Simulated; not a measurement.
# CsI: an axial (c/a) deformation path

One table from this session's results is given with a row withheld; the runs are named, their logs left out.

Method: DFT PBE, scalar-relativistic, plane waves, PAW.

## The system as given

It takes space group Pmmn (No. 59, orthorhombic). Conventional cell: a = 5.525 Å, b = 7.833 Å, c = 5.491 Å, α = 90.00°, β = 90.00°, γ = 90.00°. Cs (site symmetry mm2) is surrounded by 6 I at 3.88 to 3.92 Å. I (site symmetry mm2) has 6 Cs at 3.88 to 3.92 Å as nearest neighbours.

As a file:

```cif
data_structure
_symmetry_space_group_name_H-M 'P 1'
_symmetry_Int_Tables_number 1
_cell_length_a 5.5254
_cell_length_b 7.8331
_cell_length_c 5.4914
_cell_angle_alpha 90.000
_cell_angle_beta 90.000
_cell_angle_gamma 90.000
_cell_volume 237.67
loop_
_atom_site_label
_atom_site_type_symbol
_atom_site_fract_x
_atom_site_fract_y
_atom_site_fract_z
_atom_site_occupancy
Cs1 Cs 0.00000 0.00000 0.24182 1
Cs2 Cs 0.50000 0.50000 0.75818 1
I1 I 0.00000 0.50000 0.26235 1
I2 I 0.50000 0.00000 0.73765 1
```

It goes back to an entry of the Materials Project, which need not be the stable form.

No relaxation comes first: the listed cell is the starting point.

Set-up of the first run:

input.yaml reads:

```yaml
crystal:
  lattice:
    - [5.52541989, 0.0, 0.0]
    - [0.0, 7.83305334, 0.0]
    - [0.0, 0.0, 5.49136864]
  atoms:
    - { symbol: Cs, position: [0.0, 0.0, 0.24181587] }
    - { symbol: Cs, position: [0.5, 0.5, 0.75818413] }
    - { symbol: I, position: [0.0, 0.5, 0.26234625] }
    - { symbol: I, position: [0.5, 0.0, 0.73765375] }
basis:
  ecutwfc: 420
kpoints:
  mp_grid: { grid: [6, 4, 6] }
hamiltonian:
  xc: pbe
scf:
  occupations: { method: gaussian, width: 0.05 }
output:
  forces: true
  stress: true
  eigenvalues: true
```

Steps of the session up to this table: The undisturbed cell; At ρ = 0.850; At ρ = 1.200; ρ = 0.920; Point ρ = 1.100; ρ = 0.960; ρ = 1.050; At ρ = 0.800; Point ρ = 1.300.

One of the session's tables, all rows but one given; the rest of the session is left out.

The scan, with free energies counted from the undisturbed cell:

| ρ | ΔE (meV/atom) | pressure (GPa) | gap on the mesh (eV) |
| --- | --- | --- | --- |
| 0.800 | 49.3 | 0.3 | 3.41 |
| 0.850 | 27.0 | 0.2 | 3.61 |
| 0.920 | 7.9 | 0.2 | 3.79 |
| 0.960 | ? | ? | ? |
| 1.000 | 0.0 | 0.2 | 3.90 |
| 1.050 | 1.5 | 0.2 | 3.88 |
| 1.100 | 7.7 | 0.2 | 3.83 |
| 1.200 | 32.5 | 0.3 | 3.70 |
| 1.300 | 72.5 | 0.5 | 3.54 |

**Question.** Estimate the row for ρ = 0.960.

Worked estimate for «ΔE (meV/atom)». A straight line through the neighbours (0.920, 7.9) and (1.000, 0.0) gives 7.9 + (0.0 − 7.9) × (0.960 − 0.920) / (1.000 − 0.920) = 4.0; a parabola fitted to 4 rows on both sides gives 2.2.

**Answer.** ΔE (meV/atom): 2.3; pressure (GPa): 0.2; gap on the mesh (eV): 3.86. In «ΔE (meV/atom)» the line misses by +1.7 and the parabola by -0.1.

Timing: 9 of the runs behind this (PBE single point; inputs of 4 atoms) took 5.8 to 6.4 s of wall time each (median 6.1 s), on one thread (processor not recorded). The program was a development build.
